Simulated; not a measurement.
# SiO₂: frozen normal mode

The calculation used DFT PBE+D3(BJ), scalar-relativistic, plane waves, PAW. Cutoff 420 eV, Γ-centred 6×6×4 k-points, Gaussian smearing of 0.05 eV. No spin polarisation. Energies are free energies at this smearing, counted from the undisturbed cell; pressure is positive in compression.

Zero of the scan (relaxed at this level):

```
Si O
1.0
     4.91528    0.00000    0.00000
    -2.45764    4.25676    0.00000
     0.00000    0.00000    5.42209
Si O
3 6
Direct
  0.46612 0.00000 0.66667
  0.00000 0.46612 0.33333
  0.53388 0.53388 0.00000
  0.27398 0.41015 0.22023
  0.58985 0.86384 0.88690
  0.13616 0.72602 0.55356
  0.41015 0.27398 0.77977
  0.86384 0.58985 0.11310
  0.72602 0.13616 0.44644
```

A zone-centre mode of this cell is frozen in: each atom moves by x times its row below, so x is the largest displacement.
```
atom ux uy uz
 Si1   1.000   0.000   0.000
 Si2  -0.500   0.866   0.000
 Si3  -0.500  -0.866   0.000
  O4  -0.100   0.566   0.763
  O5  -0.440  -0.370   0.763
  O6   0.540  -0.196   0.763
  O7   0.540   0.196  -0.763
  O8  -0.100  -0.566  -0.763
  O9  -0.440   0.370  -0.763
```

| x (Å) | ΔE (meV/cell) |
| --- | --- |
| -0.3000 | 3836.7 |
| -0.2250 | 2056.1 |
| -0.1500 | 870.9 |
| -0.0750 | 207.9 |
| 0.0000 | 0.0 |
| 0.0750 | 196.5 |
| 0.1500 | 773.1 |
| 0.2250 | 1733.1 |
| 0.2625 | 2363.2 |
| 0.3000 | 3097.1 |

(1) Predict the gap on the mesh (eV) at each point.

## Answers

(1)
```
  x (Å) gap on the mesh (eV)
-0.3000                  4.05
-0.2250                  4.73
-0.1500                  5.29
-0.0750                  5.70
 0.0000                  5.83
 0.0750                  5.68
 0.1500                  5.23
 0.2250                  4.54
 0.2625                  4.13
 0.3000                  3.69
```

Run times: 10 of the runs behind this (PBE+D3(BJ) single point; inputs of 9 atoms) took 1.8 to 2.5 s of wall time each (median 1.9 s), on 2 threads of Intel Xeon 6975P-C (Granite Rapids). Launch command: `dft run input.yaml --threads 2 --pin off --max-ram 5120MiB --backend cpu --events-out ev --progress --plain --runs-dir out`. The hosts were shared, and the program was a development build.
